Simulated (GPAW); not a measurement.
SnSeS: single point with PBE

Crystal: SnSeS.

```
Sn Se S
1.0
     3.76020    0.00000    0.00000
    -1.88010    3.25643    0.00000
     0.00000    0.00000    6.36403
Sn Se S
1 1 1
Direct
  0.33333 0.66667 0.00765
  0.00000 0.00000 0.75771
  0.66667 0.33333 0.23464
```

The cell comes from a database or a generator and needn't be the stable form of this composition.

```
Program             : GPAW 26.7.0
Task                : single point
Functional          : PBE
Potentials or basis : GPAW PAW data sets (gpaw-data 1.2.1)
Cutoff              : 600 eV
Basis               : pw
k mesh              : 8 × 8 × 4
Occupations         : fermi-dirac, width 0.05 eV
Spin                : no spin polarisation
```

The pressure is 1.7 GPa. The largest force is 0.230 eV/Å. The band gap on the k mesh is 1.01 eV, indirect (least direct gap 1.41 eV).

Forces on the atoms (eV/Å):
```
Sn   0.000  0.000  0.024
Se   0.000  0.000 -0.230
S    0.000  0.000  0.207
```

Stress tensor (GPa, compression positive):
```
1.63 0.00 0.00
0.00 1.63 0.00
0.00 0.00 1.96
```

Levels at points of the mesh, in eV from the valence-band top:
| k point | band 11 | band 12 | band 13 | band 14 | band 15 | band 16 |
| --- | --- | --- | --- | --- | --- | --- |
| (0.00, 0.00, 0.00) | -0.32 | -0.04 | -0.04 | 1.36 | 3.31 | 4.90 |
| (0.00, 0.00, 0.50) | -0.95 | 0.00 | 0.00 | 2.36 | 3.33 | 4.75 |
| (0.50, 0.50, 0.00) | -2.53 | -0.94 | -0.32 | 1.23 | 4.10 | 5.78 |
| (0.50, 0.50, 0.50) | -2.01 | -0.73 | -0.52 | 1.01 | 4.41 | 5.19 |

It took 48 s on 1 thread of Arm Neoverse V1 (shared host), peak memory 0.21 GiB.

Caveat: spin-orbit coupling is left out, which moves the levels of the heavy elements; this functional lacks dispersion, which binds the layers, so the pressure and a relaxed spacing across them are unreliable. A k mesh can miss the band edges.
